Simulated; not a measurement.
# InHg: one cell under several functionals

How much do pressure and electronic structure of InHg hang on the functional? The cell is held and solved under LDA, PBEsol, PBE. Some runs scale the volume too.

Computed with an electronic-structure code (DFT, scalar-relativistic, functionals as named in each step, unless a step's input says otherwise).

## (1) The structure to begin with

The structure is trigonal, space group R-3m (No. 166). Conventional cell: a = 3.652 Å, b = 3.652 Å, c = 13.328 Å, α = 90.00°, β = 90.00°, γ = 120.00°. In (site symmetry -3m) has 6 Hg at 3.06 Å as nearest neighbours. Hg (site symmetry -3m) has 6 In at 3.06 Å as nearest neighbours.

As a file:

```cif
data_structure
_symmetry_space_group_name_H-M 'P 1'
_symmetry_Int_Tables_number 1
_cell_length_a 4.9175
_cell_length_b 4.9175
_cell_length_c 4.9175
_cell_angle_alpha 43.590
_cell_angle_beta 43.590
_cell_angle_gamma 43.590
_cell_volume 51.30
loop_
_atom_site_label
_atom_site_type_symbol
_atom_site_fract_x
_atom_site_fract_y
_atom_site_fract_z
_atom_site_occupancy
In1 In 0.50000 0.50000 0.50000 1
Hg1 Hg 0.00000 0.00000 0.00000 1
```

Atoms are numbered in the order of the input: In1, Hg2.

## (2) LDA, LAPW

File input.yaml:

```yaml
crystal:
  lattice:
    - [1.8257935253, 1.0541223833, 4.4425969512]
    - [-1.8257935253, 1.0541223833, 4.4425969512]
    - [0.0, -2.1082447666, 4.4425969512]
  atoms:
    - { symbol: In, position: [0.5, 0.5, 0.5] }
    - { symbol: Hg, position: [0.0, 0.0, 0.0] }
kpoints:
  mp_grid: { grid: [12, 12, 12] }
  band_path:
    path:
      - [0.0, 0.0, 0.0]
      - [0.5, 0.5, 0.5]
      - [0.7958000132, 0.2041999868, 0.5]
      - [0.5, -0.2041999868, 0.2041999868]
      - [0.5, 0.0, 0.0]
      - [0.0, 0.0, 0.0]
      - [0.3520999934, -0.3520999934, 0.0]
      - [0.6479000066, 0.0, 0.3520999934]
      - [0.5, 0.0, 0.5]
    npoints: 5
scf:
  occupations: { method: fermi_dirac, width: 0.05 }
hamiltonian:
  xc: lda
  pseudopotentials: { kind: all_electron, lapw: { basis_error: 0.001 } }
output:
  forces: true
  stress: true
  eigenvalues: true
```

Output, shortened:

```text
LAPW: plane waves up to 7.465 Å⁻¹, error target 1.0e-3 eV per atom; small_component_spin mean_spin; In in spheres of 1.519 Å, 21 of its electrons in bands, Dirac shells []; Hg in spheres of 1.543 Å, 34 of its electrons in bands, Dirac shells []
[...]
Pseudopotentials: kind: all_electron
Pseudopotential: In, LAPW, valence charge 21, Koelling and Harmon's equation, gaussian nucleus
Pseudopotential: Hg, LAPW, valence charge 34, Koelling and Harmon's equation, gaussian nucleus
Functional definition: SPW92
[...]
Crystal: 2 atoms, lattice volume = 51.302 Å³
Basis set: ecut = 212.30803252450994 eV, 383 PW (Γ), FFT grids on a1−a3, a2−a3, a3, exchange–correlation at level 2
Bands: 33, of which v1, the nominal top of the filled ones, is band 28 counted from 1 (27 counted from 0)
Symmetry: 12 space group operations
Space group: R-3m (ITA 166), of the structure as read, at distance tolerance 3.7e-5 Å
k-points: 189 of 1728
[...]
SCF iter   1: F=—  HF=-693444.678293 eV  |F-HF|=—  |Δ(HF+E_count)|=         —  Δρ=1.14e-2  dr2=9.48e-2  ethr=1.72e-4  ⟨swp⟩=3.0  Hψ=39692  notcnv=0
[...]
SCF iter   8: F=-693444.509853 eV  HF=-693444.509853 eV  |F-HF|=6.98e-10  |Δ(HF+E_count)|=   5.66e-8  Δρ=2.72e-6  dr2=3.49e-9  ethr=1.94e-10  ⟨swp⟩=2.4  Hψ=17996  notcnv=0
[...]
NSCF: frozen V_eff on 41 k-points
SCF converged after 8 iterations
Free energy (F): -693444.509853 eV
[...]
E sigma→0 (E₀):  -693444.505899 eV
Entropy (-TS):   -0.007909 eV (-3.955 meV/atom)
Fermi energy:    14.763004 eV
[...]
--- Forces (eV/Å), atoms counted from 1 ---
  atom   1  In     0.00000000     0.00000000     0.00000000
  atom   2  Hg     0.00000000    -0.00000000    -0.00000000
[...]
--- Stress (GPa, compression-positive) ---
       -3.052139       0.000000       0.000000
        0.000000      -3.052139      -0.000000
        0.000000      -0.000000      -4.229922
  P = ⅓ Tr σ = -3.4447 GPa (-34.447 kbar)
--- Band table (eV; the first three rows and the last of 189) ---
[...]
```

It took 61 s on 1 thread, shared host.

Result: pressure -3.44 GPa; no gap.

## (3) LDA, PAW

Changes to input.yaml since step 2:

```diff
@@ -26,3 +26,3 @@
   xc: lda
-  pseudopotentials: { kind: all_electron, lapw: { basis_error: 0.001 } }
+  pseudopotentials: { kind: paw }
 output:
@@ -31 +31,2 @@
   eigenvalues: true
+  efg: { contact_densities: true }
```

Output, shortened:

```text
In, Hg: output.efg is read without spin–orbit coupling, which moves field gradients at and beside such atoms by some per cent and up to a factor of two; PAW files take it under magnetization.noncollinear and magnetization.spin_orbit
[...]
Pseudopotentials: kind: paw
Pseudopotential: In, paw, valence charge 13, recommended cutoff 420 eV (normal)
Pseudopotential: Hg, paw, valence charge 20, recommended cutoff 420 eV (normal)
Functional definition: SPW92
[...]
Crystal: 2 atoms, lattice volume = 51.302 Å³
Basis set: ecut = 420 eV, 993 PW (Γ)
Bands: 21, of which v1, the nominal top of the filled ones, is band 17 counted from 1 (16 counted from 0)
Symmetry: 12 space group operations
Space group: R-3m (ITA 166), of the structure as read, at distance tolerance 3.7e-5 Å
k-points: 189 of 1728
[...]
Free energy (F): -18979.633749 eV
[...]
E sigma→0 (E₀):  -18979.629796 eV
Entropy (-TS):   -0.007906 eV (-3.953 meV/atom)
Fermi energy:    11.641251 eV
[...]
--- Forces (eV/Å), atoms counted from 1 ---
  atom   1  In     0.00000000     0.00000000     0.00000000
  atom   2  Hg     0.00000000     0.00000000     0.00000000
[...]
--- Stress (GPa, compression-positive) ---
       -3.061377       0.000000       0.000000
        0.000000      -3.061377      -0.000000
        0.000000      -0.000000      -4.239902
  P = ⅓ Tr σ = -3.4542 GPa (-34.542 kbar)
--- PAW observables at the nuclei: V_zz in 10²¹ V/m², potentials from the cell's mean, atoms counted from 1 ---
  atom   1  In V_zz =    -5.022594   η = 0.0000   by run symmetry: allowed
            electrostatic potential = -7941.522382 V   contact ρ = 1128534.507339 e/Å³
  atom   2  Hg V_zz =   -13.888236   η = 0.0000   by run symmetry: allowed
            electrostatic potential = -16792.644467 V   contact ρ = 14075728.832329 e/Å³
--- Band table (eV; the first three rows and the last of 189) ---
[... band rows left out ...]
[...]
```

Wall time 15 s (1 thread, shared host).

Read from it: pressure -3.45 GPa; no gap; Vzz In1 -5.02 (η = 0.00), Hg2 -13.89 (η = 0.00) (10²¹ V/m²).

## (4) LDA, LAPW, volume × 0.96

File input.yaml:

```yaml
crystal:
  lattice:
    - [1.8011176149, 1.0398757398, 4.382554497]
    - [-1.8011176149, 1.0398757398, 4.382554497]
    - [0.0, -2.0797514796, 4.382554497]
  atoms:
    - { symbol: In, position: [0.5, 0.5, 0.5] }
    - { symbol: Hg, position: [0.0, 0.0, 0.0] }
kpoints:
  mp_grid: { grid: [12, 12, 12] }
scf:
  occupations: { method: fermi_dirac, width: 0.05 }
hamiltonian:
  xc: lda
  pseudopotentials: { kind: all_electron, lapw: { basis_error: 0.001 } }
output:
  forces: true
  stress: true
  eigenvalues: true
```

Output, shortened:

```text
LAPW: plane waves up to 7.588 Å⁻¹, error target 1.0e-3 eV per atom; small_component_spin mean_spin; In in spheres of 1.499 Å, 21 of its electrons in bands, Dirac shells []; Hg in spheres of 1.522 Å, 34 of its electrons in bands, Dirac shells []
[...]
Pseudopotentials: kind: all_electron
Pseudopotential: In, LAPW, valence charge 21, Koelling and Harmon's equation, gaussian nucleus
Pseudopotential: Hg, LAPW, valence charge 34, Koelling and Harmon's equation, gaussian nucleus
Functional definition: SPW92
[...]
Crystal: 2 atoms, lattice volume = 49.250 Å³
Basis set: ecut = 219.37562739575225 eV, 383 PW (Γ), FFT grids on a1−a3, a2−a3, a3, exchange–correlation at level 2
Bands: 33, of which v1, the nominal top of the filled ones, is band 28 counted from 1 (27 counted from 0)
Symmetry: 12 space group operations
Space group: R-3m (ITA 166), of the structure as read, at distance tolerance 3.7e-5 Å
k-points: 189 of 1728
[...]
SCF iter   1: F=—  HF=-693444.730239 eV  |F-HF|=—  |Δ(HF+E_count)|=         —  Δρ=1.25e-2  dr2=1.08e-1  ethr=1.95e-4  ⟨swp⟩=3.0  Hψ=39612  notcnv=0
[...]
SCF iter   8: F=-693444.545828 eV  HF=-693444.545828 eV  |F-HF|=1.05e-9  |Δ(HF+E_count)|=   5.19e-8  Δρ=3.27e-6  dr2=4.58e-9  ethr=2.15e-10  ⟨swp⟩=2.0  Hψ=17886  notcnv=0
[...]
SCF converged after 8 iterations
Free energy (F): -693444.545828 eV
[...]
E sigma→0 (E₀):  -693444.541700 eV
Entropy (-TS):   -0.008256 eV (-4.128 meV/atom)
Fermi energy:    15.571621 eV
[...]
--- Forces (eV/Å), atoms counted from 1 ---
  atom   1  In     0.00000000     0.00000000     0.00000000
  atom   2  Hg     0.00000000     0.00000000     0.00000000
[...]
--- Stress (GPa, compression-positive) ---
       -1.845788      -0.000000       0.000000
       -0.000000      -1.845788       0.000000
        0.000000       0.000000      -2.635389
  P = ⅓ Tr σ = -2.1090 GPa (-21.090 kbar)
--- Band table (eV; the first three rows and the last of 189) ---
[...]
```

It took 58 s on 1 thread, shared host.

This run gives: pressure -2.11 GPa; no gap.

## (5) LDA, PAW, volume × 0.96

Changes to input.yaml since step 4:

```diff
@@ -14,3 +14,3 @@
   xc: lda
-  pseudopotentials: { kind: all_electron, lapw: { basis_error: 0.001 } }
+  pseudopotentials: { kind: paw }
 output:
@@ -19 +19,2 @@
   eigenvalues: true
+  efg: { contact_densities: true }
```

Output, shortened:

```text
In, Hg: output.efg is read without spin–orbit coupling, which moves field gradients at and beside such atoms by some per cent and up to a factor of two; PAW files take it under magnetization.noncollinear and magnetization.spin_orbit
[...]
Pseudopotentials: kind: paw
Pseudopotential: In, paw, valence charge 13, recommended cutoff 420 eV (normal)
Pseudopotential: Hg, paw, valence charge 20, recommended cutoff 420 eV (normal)
Functional definition: SPW92
[...]
Crystal: 2 atoms, lattice volume = 49.250 Å³
Basis set: ecut = 420 eV, 927 PW (Γ)
Bands: 21, of which v1, the nominal top of the filled ones, is band 17 counted from 1 (16 counted from 0)
Symmetry: 12 space group operations
Space group: R-3m (ITA 166), of the structure as read, at distance tolerance 3.7e-5 Å
k-points: 189 of 1728
[...]
Free energy (F): -18979.669840 eV
[...]
E sigma→0 (E₀):  -18979.665713 eV
Entropy (-TS):   -0.008253 eV (-4.127 meV/atom)
Fermi energy:    12.319556 eV
[...]
--- Forces (eV/Å), atoms counted from 1 ---
  atom   1  In     0.00000000     0.00000000    -0.00000000
  atom   2  Hg    -0.00000000     0.00000000    -0.00000000
[...]
--- Stress (GPa, compression-positive) ---
       -1.858053      -0.000000       0.000000
       -0.000000      -1.858053       0.000000
        0.000000       0.000000      -2.650786
  P = ⅓ Tr σ = -2.1223 GPa (-21.223 kbar)
--- PAW observables at the nuclei: V_zz in 10²¹ V/m², potentials from the cell's mean, atoms counted from 1 ---
  atom   1  In V_zz =    -5.936185   η = 0.0000   by run symmetry: allowed
            electrostatic potential = -7942.314960 V   contact ρ = 1128529.230333 e/Å³
  atom   2  Hg V_zz =   -15.363019   η = 0.0000   by run symmetry: allowed
            electrostatic potential = -16793.366909 V   contact ρ = 14075719.611937 e/Å³
--- Band table (eV; the first three rows and the last of 189) ---
[... band rows left out ...]
[...]
```

Run time: 12 s. Hardware: 1 thread, shared host.

This run gives: pressure -2.12 GPa; no gap; Vzz In1 -5.94 (η = 0.00), Hg2 -15.36 (η = 0.00) (10²¹ V/m²).

## (6) PBEsol, LAPW

File input.yaml:

```yaml
crystal:
  lattice:
    - [1.8257935253, 1.0541223833, 4.4425969512]
    - [-1.8257935253, 1.0541223833, 4.4425969512]
    - [0.0, -2.1082447666, 4.4425969512]
  atoms:
    - { symbol: In, position: [0.5, 0.5, 0.5] }
    - { symbol: Hg, position: [0.0, 0.0, 0.0] }
kpoints:
  mp_grid: { grid: [12, 12, 12] }
  band_path:
    path:
      - [0.0, 0.0, 0.0]
      - [0.5, 0.5, 0.5]
      - [0.7958000132, 0.2041999868, 0.5]
      - [0.5, -0.2041999868, 0.2041999868]
      - [0.5, 0.0, 0.0]
      - [0.0, 0.0, 0.0]
      - [0.3520999934, -0.3520999934, 0.0]
      - [0.6479000066, 0.0, 0.3520999934]
      - [0.5, 0.0, 0.5]
    npoints: 5
scf:
  occupations: { method: fermi_dirac, width: 0.05 }
hamiltonian:
  xc: pbesol
  pseudopotentials: { kind: all_electron, lapw: { basis_error: 0.001 } }
output:
  forces: true
  stress: true
  eigenvalues: true
```

Output, shortened:

```text
LAPW: plane waves up to 7.463 Å⁻¹, error target 1.0e-3 eV per atom; small_component_spin mean_spin; In in spheres of 1.519 Å, 21 of its electrons in bands, Dirac shells []; Hg in spheres of 1.544 Å, 34 of its electrons in bands, Dirac shells []
[...]
Pseudopotentials: kind: all_electron
Pseudopotential: In, LAPW, valence charge 21, Koelling and Harmon's equation, gaussian nucleus
Pseudopotential: Hg, LAPW, valence charge 34, Koelling and Harmon's equation, gaussian nucleus
Functional definition: PBEsol
[...]
Crystal: 2 atoms, lattice volume = 51.302 Å³
Basis set: ecut = 212.20043241115954 eV, 383 PW (Γ), FFT grids on a1−a3, a2−a3, a3, exchange–correlation at level 2
Bands: 33, of which v1, the nominal top of the filled ones, is band 28 counted from 1 (27 counted from 0)
Symmetry: 12 space group operations
Space group: R-3m (ITA 166), of the structure as read, at distance tolerance 3.7e-5 Å
k-points: 189 of 1728
[...]
SCF iter   1: F=—  HF=-693658.213725 eV  |F-HF|=—  |Δ(HF+E_count)|=         —  Δρ=1.21e-2  dr2=1.10e-1  ethr=1.99e-4  ⟨swp⟩=3.0  Hψ=39460  notcnv=0
[...]
SCF iter   8: F=-693658.048291 eV  HF=-693658.048291 eV  |F-HF|=3.38e-9  |Δ(HF+E_count)|=   1.13e-7  Δρ=3.40e-6  dr2=5.31e-9  ethr=2.93e-10  ⟨swp⟩=2.7  Hψ=18107  notcnv=0
[...]
NSCF: frozen V_eff on 41 k-points
SCF converged after 8 iterations
Free energy (F): -693658.048291 eV
[...]
E sigma→0 (E₀):  -693658.044224 eV
Entropy (-TS):   -0.008134 eV (-4.067 meV/atom)
Fermi energy:    14.971867 eV
[...]
--- Forces (eV/Å), atoms counted from 1 ---
  atom   1  In    -0.00000000     0.00000000     0.00000000
  atom   2  Hg     0.00000000     0.00000000     0.00000000
[...]
--- Stress (GPa, compression-positive) ---
       -1.529206       0.000000       0.000000
        0.000000      -1.529206      -0.000000
        0.000000      -0.000000      -1.709448
  P = ⅓ Tr σ = -1.5893 GPa (-15.893 kbar)
--- Band table (eV; the first three rows and the last of 189) ---
[...]
```

Wall time 62 s (1 thread, shared host).

Read from it: pressure -1.59 GPa; no gap.

## (7) PBEsol, PAW

Changes to input.yaml since step 6:

```diff
@@ -26,3 +26,3 @@
   xc: pbesol
-  pseudopotentials: { kind: all_electron, lapw: { basis_error: 0.001 } }
+  pseudopotentials: { kind: paw }
 output:
@@ -31 +31,2 @@
   eigenvalues: true
+  efg: { contact_densities: true }
```

Output, shortened:

```text
In, Hg: output.efg is read without spin–orbit coupling, which moves field gradients at and beside such atoms by some per cent and up to a factor of two; PAW files take it under magnetization.noncollinear and magnetization.spin_orbit
[...]
Pseudopotentials: kind: paw
Pseudopotential: In, paw, valence charge 13, recommended cutoff 420 eV (normal)
Pseudopotential: Hg, paw, valence charge 20, recommended cutoff 420 eV (normal)
Functional definition: PBEsol
[...]
Crystal: 2 atoms, lattice volume = 51.302 Å³
Basis set: ecut = 420 eV, 993 PW (Γ), exchange–correlation on 72×72×72 points (8 copies of the dense FFT grid, shifted against one another)
Bands: 21, of which v1, the nominal top of the filled ones, is band 17 counted from 1 (16 counted from 0)
Symmetry: 12 space group operations
Space group: R-3m (ITA 166), of the structure as read, at distance tolerance 3.7e-5 Å
k-points: 189 of 1728
[...]
Free energy (F): -19193.478970 eV
[...]
E sigma→0 (E₀):  -19193.474904 eV
Entropy (-TS):   -0.008132 eV (-4.066 meV/atom)
Fermi energy:    11.852076 eV
[...]
--- Forces (eV/Å), atoms counted from 1 ---
  atom   1  In     0.00000000    -0.00000000     0.00000000
  atom   2  Hg     0.00000000     0.00000000     0.00000000
[...]
--- Stress (GPa, compression-positive) ---
       -1.533681       0.000000       0.000000
       -0.000000      -1.533681      -0.000000
        0.000000      -0.000000      -1.718251
  P = ⅓ Tr σ = -1.5952 GPa (-15.952 kbar)
--- PAW observables at the nuclei: V_zz in 10²¹ V/m², potentials from the cell's mean, atoms counted from 1 ---
  atom   1  In V_zz =    -5.174616   η = 0.0000   by run symmetry: allowed
            electrostatic potential = -7941.676607 V   contact ρ = 1131420.677549 e/Å³
  atom   2  Hg V_zz =   -14.466715   η = 0.0000   by run symmetry: allowed
            electrostatic potential = -16792.555420 V   contact ρ = 14111907.830833 e/Å³
--- Band table (eV; the first three rows and the last of 189) ---
[... band rows left out ...]
[...]
```

Run time: 15 s. Hardware: 1 thread, shared host.

This run gives: pressure -1.60 GPa; no gap; Vzz In1 -5.17 (η = 0.00), Hg2 -14.47 (η = 0.00) (10²¹ V/m²).

## (8) PBE, LAPW

Changes to input.yaml since step 7:

```diff
@@ -25,4 +25,4 @@
 hamiltonian:
-  xc: pbesol
-  pseudopotentials: { kind: paw }
+  xc: pbe
+  pseudopotentials: { kind: all_electron, lapw: { basis_error: 0.001 } }
 output:
@@ -31,2 +31 @@
   eigenvalues: true
-  efg: { contact_densities: true }
```

Output, shortened:

```text
LAPW: plane waves up to 7.461 Å⁻¹, error target 1.0e-3 eV per atom; small_component_spin mean_spin; In in spheres of 1.519 Å, 21 of its electrons in bands, Dirac shells []; Hg in spheres of 1.544 Å, 34 of its electrons in bands, Dirac shells []
[...]
Pseudopotentials: kind: all_electron
Pseudopotential: In, LAPW, valence charge 21, Koelling and Harmon's equation, gaussian nucleus
Pseudopotential: Hg, LAPW, valence charge 34, Koelling and Harmon's equation, gaussian nucleus
Functional definition: PBE
[...]
Crystal: 2 atoms, lattice volume = 51.302 Å³
Basis set: ecut = 212.09504767956125 eV, 383 PW (Γ), FFT grids on a1−a3, a2−a3, a3, exchange–correlation at level 2
Bands: 33, of which v1, the nominal top of the filled ones, is band 28 counted from 1 (27 counted from 0)
Symmetry: 12 space group operations
Space group: R-3m (ITA 166), of the structure as read, at distance tolerance 3.7e-5 Å
k-points: 189 of 1728
[...]
SCF iter   1: F=—  HF=-693875.963281 eV  |F-HF|=—  |Δ(HF+E_count)|=         —  Δρ=1.13e-2  dr2=9.88e-2  ethr=1.79e-4  ⟨swp⟩=3.0  Hψ=39581  notcnv=0
[...]
SCF iter   8: F=-693875.827363 eV  HF=-693875.827363 eV  |F-HF|=6.64e-9  |Δ(HF+E_count)|=   2.40e-7  Δρ=3.67e-6  dr2=6.55e-9  ethr=3.40e-10  ⟨swp⟩=3.0  Hψ=18479  notcnv=0
[...]
NSCF: frozen V_eff on 41 k-points
SCF converged after 8 iterations
Free energy (F): -693875.827363 eV
[...]
E sigma→0 (E₀):  -693875.823326 eV
Entropy (-TS):   -0.008073 eV (-4.037 meV/atom)
Fermi energy:    15.179901 eV
[...]
--- Forces (eV/Å), atoms counted from 1 ---
  atom   1  In     0.00000000    -0.00000000     0.00000000
  atom   2  Hg     0.00000000     0.00000000    -0.00000000
[...]
--- Stress (GPa, compression-positive) ---
        1.858704       0.000000       0.000000
        0.000000       1.858704      -0.000000
        0.000000      -0.000000       2.471962
  P = ⅓ Tr σ = 2.0631 GPa (20.631 kbar)
--- Band table (eV; the first three rows and the last of 189) ---
[...]
```

Run time: 63 s. Hardware: 1 thread, shared host.

In short: pressure 2.06 GPa; no gap.

## (9) PBE, PAW

Changes to input.yaml since step 8:

```diff
@@ -26,3 +26,3 @@
   xc: pbe
-  pseudopotentials: { kind: all_electron, lapw: { basis_error: 0.001 } }
+  pseudopotentials: { kind: paw }
 output:
@@ -31 +31,2 @@
   eigenvalues: true
+  efg: { contact_densities: true }
```

Output, shortened:

```text
In, Hg: output.efg is read without spin–orbit coupling, which moves field gradients at and beside such atoms by some per cent and up to a factor of two; PAW files take it under magnetization.noncollinear and magnetization.spin_orbit
[...]
Pseudopotentials: kind: paw
Pseudopotential: In, paw, valence charge 13, recommended cutoff 420 eV (normal)
Pseudopotential: Hg, paw, valence charge 20, recommended cutoff 420 eV (normal)
Functional definition: PBE
[...]
Crystal: 2 atoms, lattice volume = 51.302 Å³
Basis set: ecut = 420 eV, 993 PW (Γ), exchange–correlation on 72×72×72 points (8 copies of the dense FFT grid, shifted against one another)
Bands: 21, of which v1, the nominal top of the filled ones, is band 17 counted from 1 (16 counted from 0)
Symmetry: 12 space group operations
Space group: R-3m (ITA 166), of the structure as read, at distance tolerance 3.7e-5 Å
k-points: 189 of 1728
[...]
Free energy (F): -19411.300381 eV
[...]
E sigma→0 (E₀):  -19411.296347 eV
Entropy (-TS):   -0.008069 eV (-4.035 meV/atom)
Fermi energy:    12.062163 eV
[...]
--- Forces (eV/Å), atoms counted from 1 ---
  atom   1  In     0.00000000     0.00000000     0.00000000
  atom   2  Hg     0.00000000     0.00000000     0.00000000
[...]
--- Stress (GPa, compression-positive) ---
        1.860388       0.000000       0.000000
        0.000000       1.860388      -0.000000
        0.000000      -0.000000       2.470933
  P = ⅓ Tr σ = 2.0639 GPa (20.639 kbar)
--- PAW observables at the nuclei: V_zz in 10²¹ V/m², potentials from the cell's mean, atoms counted from 1 ---
  atom   1  In V_zz =    -5.057812   η = 0.0000   by run symmetry: allowed
            electrostatic potential = -7941.943897 V   contact ρ = 1133075.152350 e/Å³
  atom   2  Hg V_zz =   -14.873782   η = 0.0000   by run symmetry: allowed
            electrostatic potential = -16792.648281 V   contact ρ = 14129626.571083 e/Å³
--- Band table (eV; the first three rows and the last of 189) ---
[... band rows left out ...]
[...]
```

Wall time 14 s (1 thread, shared host).

In short: pressure 2.06 GPa; no gap; Vzz In1 -5.06 (η = 0.00), Hg2 -14.87 (η = 0.00) (10²¹ V/m²).

## (10) Functionals side by side

| run | pressure (GPa) | Vzz In1 (10²¹ V/m²) | Vzz Hg2 (10²¹ V/m²) | SCF cycles, all passes |
| --- | --- | --- | --- | --- |
| LDA, LAPW | -3.44 | – | – | 8 |
| LDA, PAW | -3.45 | -5.02 | -13.89 | 7 |
| LDA, LAPW, volume × 0.96 | -2.11 | – | – | 8 |
| LDA, PAW, volume × 0.96 | -2.12 | -5.94 | -15.36 | 7 |
| PBEsol, LAPW | -1.59 | – | – | 8 |
| PBEsol, PAW | -1.60 | -5.17 | -14.47 | 7 |
| PBE, LAPW | 2.06 | – | – | 8 |
| PBE, PAW | 2.06 | -5.06 | -14.87 | 6 |

## (11) Summary of results

| quantity | value |
| --- | --- |
| pressure, LDA (LAPW) | -3.44 GPa |
| pressure, PBEsol (LAPW) | -1.59 GPa |
| pressure, PBE (LAPW) | 2.06 GPa |
| pressure, LDA, LAPW, volume × 0.96 | -2.11 GPa |

LAPW pressures run LDA (-3.4 GPa) < PBEsol (-1.6 GPa) < PBE (2.1 GPa); a lower pressure means a smaller equilibrium volume. Over the pairs set side by side here (LDA, LDA, PBEsol, PBE), PAW stays within 0.01 GPa of LAPW. Spin-orbit coupling is left out, though the cell holds Hg; in elements this heavy it can shift bands and gaps by tenths of an eV.
